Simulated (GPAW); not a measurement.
Wanted: an ASE script for a GPAW 26.7.0 run.

```
Task                : relaxation of cell and atoms
Functional          : PBE
Dispersion          : D3(BJ)
Potentials or basis : GPAW PAW data sets (gpaw-data 1.2.1)
Cutoff              : 600 eV
Basis               : pw
k mesh              : 7 × 7 × 4
Occupations         : fermi-dirac, width 0.05 eV
Spin                : no spin polarisation
Maxiter             : 150
Optimizer           : BFGS
Fmax                : 0.02 eV/Å
Max steps           : 40
```

TaS2:

```
Ta S
1.0
     3.35000    0.00000    0.00000
    -1.67500    2.90119    0.00000
     0.00000    0.00000    5.86000
Ta S
1 2
Direct
  0.00000 0.00000 0.00000
  0.66667 0.33333 0.75000
  0.33333 0.66667 0.25000
```

One way to write it, as run:

run.py

```python
from ase import Atoms
from ase.calculators.mixing import SumCalculator
from ase.filters import FrechetCellFilter
from ase.io import write
from ase.optimize import BFGS
from dftd3.ase import DFTD3
from gpaw import GPAW, PW

atoms = Atoms(['Ta', 'S', 'S'],
              cell=[[3.35, 0.0, 0.0],
                    [-1.675, 2.9011851027, 0.0],
                    [0.0, 0.0, 5.86]],
              scaled_positions=[[0.0, 0.0, 0.0],
                                [0.6666666667, 0.3333333333, 0.75],
                                [0.3333333333, 0.6666666667, 0.25]],
              pbc=True)

calc = GPAW(mode=PW(600),
            xc='PBE',
            kpts={'size': (7, 7, 4), 'gamma': True},
            occupations={'name': 'fermi-dirac', 'width': 0.05},
            nbands=25,
            convergence={'density': 1e-05, 'energy': 1e-05},
            maxiter=150,
            txt='gpaw.txt')
atoms.calc = SumCalculator([calc, DFTD3(method='pbe', damping='d3bj')])
opt = BFGS(FrechetCellFilter(atoms), trajectory='relax.traj', logfile='-')
done = opt.run(fmax=0.02, steps=40)
calc.write('gs.gpw')
write('result.traj', atoms)
print('Converged:', done)
print('Cell:', atoms.cell.cellpar().round(4))
print('Volume:', round(atoms.get_volume(), 4))
print(atoms.get_scaled_positions().round(5))
```

Potentials or basis: GPAW PAW data sets (gpaw-data 1.2.1), pw.

Command:

```sh
$ OMP_NUM_THREADS=1 python run.py
```

It gave:

```yaml
Relaxed_volume: 18.40 Å³/atom
Relaxed_cell: a = 3.327 Å, b = 3.327 Å, c = 5.757 Å, α = 90.00°, β = 90.00°, γ = 120.00°
Space_group_after_relaxing_to_0.05_Å: P-3m1 (No. 164)
Energy_gained_by_relaxing: 35.7 meV/atom
Ionic_steps: 13
Pressure_after_relaxing: 0.0 GPa
Largest_force_after_relaxing: 0.004 eV/Å
Band_gap_on_the_k_mesh: none (metal or under the smearing width)
Dispersion_energy_per_atom: -0.428 eV
```

Caveat: the real-space grid changes only in steps as the cell moves.

Run time: 3.1 min on 1 thread of AMD EPYC 7B13 (Zen 3), on a shared host, peak memory 0.29 GiB.
